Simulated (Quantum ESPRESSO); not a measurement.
Se:

```
Se
1.0
     4.36620    0.00000    0.00000
    -2.18310    3.78124    0.00000
     0.00000    0.00000    4.95360
Se
3
Direct
  0.77460 0.77460 0.00000
  0.00000 0.22540 0.66667
  0.22540 0.00000 0.33333
```

Program: Quantum ESPRESSO 7.5. Alike in all runs: no spin polarisation; cell as given. Hardware: 1 thread of Arm Neoverse V2, on a shared host.

Q: Order these runs on this cell by their wall time, lowest first.
A. task single point; level PBE0-EpsX; potentials or basis SG15 PBE 1.2; k mesh 4 × 4 × 4; cutoff (eV) 952; smearing fixed; SCF threshold 1e-07 Ry; share of exact exchange 0.1053; q mesh for exact exchange 2 × 2 × 2; cutoff for exact exchange 1904.8 eV; mesh quality coarse
B. task dielectric tensor; level LDA; potentials or basis GBRV 1.5 LDA; k mesh 8 × 8 × 6; cutoff (eV) 612; smearing fermi-dirac 0.05 eV; form of the LDA correlation PZ81; SCF threshold 6e-10 Ry; mesh quality not flagged
C. task single point; level PBE; potentials or basis SG15 PBE 1.2; k mesh 4 × 4 × 4; cutoff (eV) 952; smearing fermi-dirac 0.05 eV; SCF threshold 6e-10 Ry; mesh quality not flagged

A: C (16 s), A (100 s), B (550 s).

Caveats: some runs use coarse meshes; on a mesh that holds Γ this program's dielectric tensor can be off by some percent beyond the error of the mesh (some runs).
